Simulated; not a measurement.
The system is TaRu.

```
CELL_PARAMETERS angstrom
3.05300 0.00000 0.00000
0.00000 3.05300 0.00000
0.00000 0.00000 3.38900
ATOMIC_POSITIONS crystal
Ta 0.50000 0.50000 0.50000
Ru 0.00000 0.00000 0.00000
```

```yaml
Program: an electronic-structure code
Task: relaxation of cell and atoms
Functional: PBE0
Potentials_or_basis: built-in PAW
Cutoff: "420 eV (not typed: the program's choice for these potentials)"
k_mesh: 5 × 5 × 4
Occupations: fermi-dirac, width 0.05 eV
Spin: no spin polarisation
```

At the start: volume 15.79 Å³/atom.

Question: How do energy, volume and symmetry change on relaxing?

Answer: It ends after 5 steps and the volume is 15.66 Å³/atom (-0.8 %); space group P4/mmm (No. 123, to 0.05 Å).

Step by step:
| step | energy change (eV) | largest force (eV/Å) | volume (Å³) |
| --- | --- | --- | --- |
| 1 | 0.0000 | 0.0000 | 31.59 |
| 2 | -0.0062 | 0.0000 | 31.30 |
| 3 | -0.0069 | 0.0000 | 31.33 |
| 4 | -0.0069 | 0.0000 | 31.32 |
| 5 | -0.0067 | 0.0000 | 31.32 |

Final structure:
```yaml
crystal:
  lattice:
    - [3.02929, 0.00000, 0.00000]
    - [0.00000, 3.02929, 0.00000]
    - [0.00000, 0.00000, 3.41348]
  atoms:
    - { symbol: Ta, position: [0.50000, 0.50000, 0.50000] }
    - { symbol: Ru, position: [0.00000, 0.00000, 0.00000] }
```

Caveat: the k mesh is coarse (spacing up to 0.46 Å⁻¹), so the values aren't converged, least of all with exact exchange; the plane-wave basis is chosen anew once the cell has moved, so the energies of steps on either side of that aren't comparable; the PAW data sets come from PBE, with cores solved anew for the run's functional, which leaves a small shift of forces and pressure.

Run time: the PBE0 cell relaxation behind this (2 atoms in its input) took 83 s of wall time on one NVIDIA H100 GPU, with 2 threads of AMD EPYC 7R13 (Zen 3). The host was shared, and the program was a development build.
